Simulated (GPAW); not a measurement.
A run of GPAW 26.7.0 is set up as follows.

The input run.py:

```python
from ase import Atoms
from ase.eos import EquationOfState
from ase.io import Trajectory
from ase.units import GPa
from gpaw import GPAW, PW

atoms = Atoms(['As', 'As', 'Ti', 'Ti'],
              cell=[[3.6801875022, 0.0, 0.0],
                    [-1.8400937511, 3.1871358676, 0.0],
                    [0.0, 0.0, 6.02366704]],
              scaled_positions=[[0.3333333333, 0.6666666667, 0.25],
                                [0.6666666667, 0.3333333333, 0.75],
                                [0.0, 0.0, 0.0],
                                [0.0, 0.0, 0.5]],
              pbc=True)

traj = Trajectory('eos.traj', 'w')
volumes, energies = [], []
for x in [0.94, 0.96, 0.98, 1.0, 1.02, 1.04, 1.06]:
    a = atoms.copy()
    a.set_cell(atoms.cell * x**(1 / 3), scale_atoms=True)
    calc = GPAW(mode=PW(600),
                xc='PBE',
                kpts={'size': (8, 8, 5), 'gamma': True},
                occupations={'name': 'fermi-dirac', 'width': 0.05},
                nbands=33,
                convergence={'density': 1e-05, 'energy': 1e-05},
                maxiter=150,
                txt=f'eos-{x:.2f}.txt')
    a.calc = calc
    energies.append(a.get_potential_energy(force_consistent=True))
    volumes.append(a.get_volume())
    p = -a.get_stress()[:3].mean() / GPa
    calc.write(f'eos-{x:.2f}.gpw')
    traj.write(a)
    print(f'{x:.2f} {volumes[-1]:10.4f} A^3 {energies[-1]:14.6f} eV {p:9.3f} GPa', flush=True)

v0, e0, B = EquationOfState(volumes, energies, eos='birchmurnaghan').fit()
print(f'V0 = {v0:.4f} A^3, E0 = {e0:.6f} eV, B0 = {B / GPa:.2f} GPa')
```

Potentials or basis: GPAW PAW data sets (gpaw-data 1.2.1), pw.

Launch:

```sh
$ OMP_NUM_THREADS=1 python run.py
```

(1) Estimate the bulk modulus at fixed shape and positions.

(2) Estimate the equilibrium volume.

Results:

(1) 118 GPa.

(2) 17.89 Å³/atom.

Caveat: the cell was scaled at fixed shape and fractional positions, which overstates the stiffness of a crystal with free parameters, most of all of layers and chains.

Time and hardware: a run of the PBE equation of state behind this (4 atoms in its input) took 4.7 min of wall time on one thread of AMD EPYC 9R14 (Zen 4). The host was shared with other jobs, which can slow a run.
